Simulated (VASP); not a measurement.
# InP (P6_3mc) in VASP: Born charges and dielectric tensor with LDA

Aim: the Born charges and dielectric tensor of InP with LDA.

Program: VASP 6.6.1. These are calculated values, not measurements. Logs are shortened: lines on timing, memory, paths and dates and some standing lists are left out, and cuts for length are marked.

### 1 The crystal as given

It takes space group P6_3mc (No. 186, hexagonal). Conventional cell: a = 4.112 Å, b = 4.112 Å, c = 6.755 Å, α = 90.00°, β = 90.00°, γ = 120.00°. In (site symmetry 3m) has 4 P at 2.52 to 2.53 Å as nearest neighbours. P (site symmetry 3m) has 4 In at 2.52 to 2.53 Å as nearest neighbours.

Measurements of this composition are mostly on another form, of space group No. 216.

### 2 Born charges and dielectric tensor, LDA

Contents of INCAR:

```
PREC = Accurate ; ENCUT = 600
EDIFF = 1E-8 ; ISMEAR = 0
SIGMA = 0.02 ; LREAL = F
LASPH = T ; NELM = 100
ALGO = Normal ; ISIF = 2
LWAVE = F ; LCHARG = F
GGA = CA ; LEPSILON = T
IBRION = 8 ; NSW = 1
```

Contents of KPOINTS:

```
regular mesh
0
Gamma
  12 12 6
```

Contents of POSCAR:

```
InP
1.0
    4.1123400000      0.0000000000      0.0000000000
   -2.0561700000      3.5613900000      0.0000000000
    0.0000000000      0.0000000000      6.7552500000
In P
2 2
Direct
    0.6666700000      0.3333300000      0.5002900000
    0.3333300000      0.6666700000      0.0002900000
    0.6666700000      0.3333300000      0.8747100000
    0.3333300000      0.6666700000      0.3747100000
```

Potentials or basis: VASP PAW LDA potentials, release 64 (In_d, P).

Launch:

```bash
> cat potpaw_LDA.64/In_d/POTCAR potpaw_LDA.64/P/POTCAR > POTCAR
> mpirun -np 1 vasp_std > vasp.out
```

OUTCAR:

```text
PREC = Accurate
   ENCUT = 600
   EDIFF = 1E-8
   ISMEAR = 0
   LREAL = F
   LASPH = T
   NELM = 100
   ISIF = 2
   GGA = CA
   LEPSILON = T
   IBRION = 8
   NSW = 1

 ion  position               nearest neighbor table
   1  0.667  0.333  0.500-   4 2.52   4 2.52   4 2.52   3 2.53
   2  0.333  0.667  0.000-   3 2.52   3 2.52   3 2.52   4 2.53
   3  0.667  0.333  0.875-   2 2.52   2 2.52   2 2.52   1 2.53
   4  0.333  0.667  0.375-   1 2.52   1 2.52   1 2.52   2 2.53

  LATTYP: Found a hexagonal cell.
 ALAT       =     4.1123400000
 C/A-ratio  =     1.6426778914

  Lattice vectors:

 A1 = (   4.1123400000,   0.0000000000,   0.0000000000)
 A2 = (  -2.0561700000,   3.5613900000,   0.0000000000)
 A3 = (   0.0000000000,   0.0000000000,   6.7552500000)

Analysis of symmetry for initial positions (statically):
=====================================================================
 Subroutine PRICEL returns:
 Original cell was already a primitive cell.

 Routine SETGRP: Setting up the symmetry group for a
 hexagonal supercell.

 Subroutine GETGRP returns: Found  4 space group operations
 (whereof  2 operations were pure point group operations)
 out of a pool of 24 trial point group operations.

The static configuration has the point symmetry C_1h.
 The point group associated with its full space group is C_2v.

Analysis of symmetry for dynamics (positions and initial velocities):
=====================================================================
 Subroutine PRICEL returns:
 Original cell was already a primitive cell.

 Routine SETGRP: Setting up the symmetry group for a
 hexagonal supercell.

 Subroutine GETGRP returns: Found  4 space group operations
 (whereof  2 operations were pure point group operations)
[... 876 lines left out ...]
 ---------------------------------------------------------------------------------
 ion    1
    1     2.32412    -0.00001    -0.00000
    2    -0.00001     2.32411     0.00000
    3     0.00003    -0.00002     2.54234
 ion    2
    1     2.32412    -0.00001     0.00000
    2    -0.00001     2.32411    -0.00000
    3    -0.00003     0.00002     2.54234
 ion    3
    1    -2.32412     0.00001     0.00002
    2     0.00001    -2.32411    -0.00001
    3     0.00003    -0.00002    -2.54234
 ion    4
    1    -2.32412     0.00001    -0.00002
    2     0.00001    -2.32411     0.00001
    3    -0.00003     0.00002    -2.54234

 INTERNAL STRAIN TENSOR FOR ION    4 for displacements in x,y,z  (eV/Angst):
          X           Y           Z          XY          YZ          ZX
  --------------------------------------------------------------------------------
  x    -0.00316    -0.00001     0.00109    -7.63223     0.02426     5.30588
  y    -7.85501     7.85683    -0.00063     0.38273     4.93123    -0.01337
  z     4.98136     5.01318    -9.15597     0.02756     0.03672     0.04493

 SECOND DERIVATIVES (NOT SYMMETRIZED)
 ------------------------------------
               1X          1Y          1Z          2X          2Y          2Z          3X          3Y          3Z          4X          4Y          4Z
  1X    -8.107928   -0.000806    0.000576   -0.255340    0.000603   -0.000050    0.381070   -0.000595    0.000306    7.982199    0.000799   -0.000832
  1Y    -0.000806   -8.108856   -0.000332    0.000603   -0.254644    0.000029   -0.000595    0.380383   -0.000177    0.000799    7.983117    0.000480
  1Z    -0.000200    0.000115  -10.056775   -0.000347    0.000200    1.952954    0.000370   -0.000214    5.327010    0.000177   -0.000102    2.776811
  2X    -0.255340    0.000603    0.000050   -8.107928   -0.000806   -0.000576    7.982199    0.000799    0.000832    0.381070   -0.000595   -0.000306
  2Y     0.000603   -0.254644   -0.000029   -0.000806   -8.108856    0.000332    0.000799    7.983117   -0.000480   -0.000595    0.380383    0.000177
  2Z     0.000347   -0.000200    1.952954    0.000200   -0.000115  -10.056775   -0.000177    0.000102    2.776811   -0.000370    0.000214    5.327010
  3X     0.397474   -0.000685   -0.000101    7.997189    0.001074    0.000570   -8.566450   -0.001554   -0.000738    0.171787    0.001165    0.000268
  3Y    -0.000685    0.396684    0.000058    0.001074    7.998425   -0.000329   -0.001554   -8.568241    0.000426    0.001165    0.173132   -0.000155
  3Z     0.000260   -0.000150    5.304797    0.000910   -0.000525    2.792954   -0.001036    0.000598  -10.326850   -0.000134    0.000077    2.229099
  4X     7.997189    0.001074   -0.000570    0.397474   -0.000685    0.000101    0.171787    0.001165   -0.000268   -8.566450   -0.001554    0.000738
  4Y     0.001074    7.998425    0.000329   -0.000685    0.396684   -0.000058    0.001165    0.173132    0.000155   -0.001554   -8.568241   -0.000426
  4Z    -0.000910    0.000525    2.792954   -0.000260    0.000150    5.304797    0.000134   -0.000077    2.229099    0.001036   -0.000598  -10.326850

 Eigenvectors and eigenvalues of the dynamical matrix
 ----------------------------------------------------

   1 f  =   10.025381 THz    62.991325 2PiTHz  334.410706 cm-1    41.461625 meV
             X         Y         Z           dx          dy          dz
      2.056191  1.187118  3.379584     0.000193   -0.000111    0.096942
     -0.000021  2.374272  0.001959     0.000193   -0.000111   -0.096942
      2.056191  1.187118  5.908885    -0.000368    0.000212   -0.700430
     -0.000021  2.374272  2.531260    -0.000368    0.000212    0.700430
[... 71 lines left out ...]
  12 f/i=    0.007089 THz     0.044542 2PiTHz    0.236465 cm-1     0.029318 meV
             X         Y         Z           dx          dy          dz
      2.056191  1.187118  3.379584     0.313888    0.543659    0.000000
     -0.000021  2.374272  0.001959     0.313888    0.543659    0.000000
      2.056191  1.187118  5.908885     0.162721    0.281835    0.000000
     -0.000021  2.374272  2.531260     0.162721    0.281835    0.000000

--------------------------------------------------------------------------------------------------------

 MACROSCOPIC STATIC DIELECTRIC TENSOR IONIC CONTRIBUTION
 ------------------------------------------------------
           2.358155    -0.000103    -0.000000
          -0.000103     2.358035     0.000000
          -0.000000     0.000000     2.918667
 ------------------------------------------------------

 ELASTIC MODULI CONTR FROM IONIC RELAXATION (kBar)
 Direction    XX          YY          ZZ          XY          YZ          ZX
 --------------------------------------------------------------------------------
 XX        -329.6334    130.9161    182.0792     10.1377     -0.0000     -0.0000
 YY         130.9161   -329.8291    182.1989    -10.3075      0.0000      0.0000
 ZZ         182.0792    182.1989   -333.7235      0.1037      0.0000     -0.0000
 XY          10.1377    -10.3075      0.1037   -220.3001      0.0000      0.0000
 YZ          -0.0000     -0.0000      0.0000      0.0000    -93.0614     -0.3688
 ZX          -0.0000      0.0000     -0.0000     -0.0000     -0.3688   -108.5540
 --------------------------------------------------------------------------------

 PIEZOELECTRIC TENSOR IONIC CONTR  for field in x, y, z        (C/m^2)
          XX          YY          ZZ          XY          YZ          ZX
  --------------------------------------------------------------------------------
  x    -0.00000     0.00000    -0.00000     0.00000    -0.00282    -0.47606
  y    -0.00000    -0.00000     0.00000     0.00000    -0.44076     0.00136
  z    -0.50675    -0.50693     0.92866    -0.00016    -0.00000     0.00000
```

OSZICAR:

```text
N       E                     dE             d eps       ncg     rms          rms(c)
DAV:   1     0.313558092201E+03    0.31356E+03   -0.18633E+04  7574   0.210E+03
DAV:   2     0.129645751403E+02   -0.30059E+03   -0.29552E+03  7640   0.454E+02
DAV:   3    -0.188993403113E+02   -0.31864E+02   -0.31410E+02  9484   0.160E+02
DAV:   4    -0.201616811578E+02   -0.12623E+01   -0.12599E+01  9070   0.334E+01
[... 13 lines left out ...]
RMM:  13    -0.589090121597E-01    0.10897E-07    0.82335E-08 21557   0.706E-05    0.155E-03
RMM:  14    -0.589088705570E-01    0.14160E-06    0.73177E-08 22314   0.194E-04    0.145E-04
RMM:  15    -0.589088563262E-01    0.14231E-07   -0.42203E-09 19660   0.840E-05    0.242E-04
RMM:  16    -0.589088610572E-01   -0.47310E-08    0.35427E-08 19970   0.514E-05    0.138E-04
 Linear response finished
```

It took 1.7 h on 1 thread of Intel Xeon 6975P-C (Granite Rapids), shared host; peak memory 2.4 GiB.

Results:

```yaml
Band_gap_on_the_k_mesh: 0.67 eV, direct
Electronic_dielectric_tensor_diagonal: 11.68, 11.68, 11.72
Born_charges_mean_of_the_diagonal: In +2.40; P -2.40 e
Highest_phonon_frequency_at_Γ_LO-TO_splitting_left_out: 334 cm⁻¹
```

Phonon frequencies in cm⁻¹ (negative: imaginary):
| q point | frequencies |
| --- | --- |
| (0.000, 0.000, 0.000) | 0 0 0 49 49 164 300 305 305 306 306 334 |

Electronic dielectric tensor:
```
11.68  0.00  0.00
 0.00 11.68  0.00
 0.00  0.00 11.72
```

Born effective charge tensors (e):
atom 1, In
```
2.32 0.00 0.00
0.00 2.32 0.00
0.00 0.00 2.54
```
atom 2, In
```
2.32 0.00 0.00
0.00 2.32 0.00
0.00 0.00 2.54
```
atom 3, P
```
-2.32  0.00  0.00
 0.00 -2.32  0.00
 0.00  0.00 -2.54
```
atom 4, P
```
-2.32  0.00  0.00
 0.00 -2.32  0.00
 0.00  0.00 -2.54
```

Caveat: the gap is small at this level, which inflates the dielectric constant; spin-orbit coupling is left out, which moves the levels of the heavy elements. A hybrid or GW would open this gap; LDA tends to underestimate it.
